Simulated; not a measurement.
**YGa2 under changes of volume**

One of the cells (21.104 Å³/atom); the others are scaled copies at fixed shape and fractional positions:

```
Y Ga
1.0
     4.21700    0.00000    0.00000
    -2.10850    3.65203    0.00000
     0.00000    0.00000    4.11100
Y Ga
1 2
Cartesian
  0.0000 0.0000 0.0000
  2.1085 1.2173 2.0555
  0.0000 2.4347 2.0555
```

* Program: an electronic-structure code
* Functional: PBE
* Potentials or basis: built-in PAW
* Cutoff: 420 eV (not typed: the program's choice for these potentials)
* k mesh: 7 × 7 × 7
* Occupations: fermi-dirac, width 0.05 eV
* Spin: no spin polarisation

```csv
volume (Å³/atom),energy over the lowest point (meV/atom),pressure (GPa)
19.838,20.86,5.5
20.260,9.00,3.5
20.682,2.23,1.7
21.104,0.00,0.1
21.526,1.85,-1.4
21.948,?,?
22.370,16.17,-3.9
```

Question: What does the run at 21.948 Å³/atom give?

Answer: Energy over the lowest point 7.37 meV/atom; pressure -2.7 GPa.

Worked out: A Birch-Murnaghan fit of order 3 (a polynomial in V^(-2/3)) to the other rows has its minimum at 21.12 Å³/atom with B0 = V·E''(V) = 77 GPa and B' = 4.4 at fixed shape and positions, which overstates the stiffness. It gives 7.37 meV/atom at 21.948 Å³/atom, against the run's 7.37, and -dE/dV = -2.7 GPa, against -2.7.

Energies are extrapolated to zero smearing.

Cost: 7 timed runs behind this (PBE single point; inputs of 3 atoms) needed 1.6 to 2.1 s of wall time each (median 1.7 s), on 2 threads of Arm Neoverse V1. Launch command: `dft run input.yaml --threads 2 --pin off --max-ram 5120MiB --backend cpu --events-out ev --progress --plain --runs-dir out`. The hosts were shared, so the times are rough. The program was a development build.
